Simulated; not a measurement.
## Donors, acceptors and traps in ZrS₂ (P-3m1)

Plane-wave DFT, PBE, scalar-relativistic PAW potentials, cutoff 420 eV, no spin-orbit coupling; collinear spin where a cell may carry moments. Host ZrS₂ (P-3m1), Kohn–Sham gap 1.14 eV. Supercells of the given numbers of host atoms, atoms relaxed at the host's cell, one site and start each; cells this small leave errors of tenths of an eV. Charged cells carry image-charge and alignment terms; levels count from the valence band top.

```tsv
defect	host atoms	levels between neighbouring charges (eV)
Hf on a Zr site (a)	27	(+1/0) under the valence top, (0/-1) over the conduction bottom
P on a S site (d)	27	(+1/0) 0.07, (0/-1) 0.23
Co on a Zr site (a)	48	(+1/0) under the valence top, (0/-1) 0.23
Ti on a Zr site (a)	48	(+1/0) under the valence top, (0/-1) over the conduction bottom
```

Question: Which charge does each defect take with the Fermi level 0.1 eV inside either band edge, and what does it do to the carriers?

Answer: A charge q is lowest where E(q) + qE_F is least, so a level marks the Fermi energy at which two charges cost the same; where a level to a lower charge lies under the one before it, the charge between is skipped.
- Hf on a Zr site (a): 0 near the valence top, 0 near the conduction bottom; neutral across this gap.
- P on a S site (d): 0 near the valence top, -1 near the conduction bottom; deep acceptor (partly filled band).
- Co on a Zr site (a): 0 near the valence top, -1 near the conduction bottom; deep acceptor (partly filled band).
- Ti on a Zr site (a): 0 near the valence top, 0 near the conduction bottom; neutral across this gap.

Where marked, a charge state leaves a partly filled band, of the host or of a defect level that is degenerate or spread by the small cell, so the level is doubtful. Only the charges computed compete, so others of either sign may be missing and a defect may be amphoteric. A level outside the gap means that the carrier costs less in a host band than on the defect. Shallow levels can't be resolved in cells this small, and a functional that widens the gap moves the band edges away from deep levels, so a level near an edge here may be deep in the real crystal.

Spin-orbit coupling, left out, matters for the members with heavy elements.

Cost: about 210 core-minutes for the runs cited, on Arm Neoverse V1, Oxide Virtual Turin-like Processor (Zen 5), Intel Xeon Platinum 8488C (Sapphire Rapids) (shared hosts).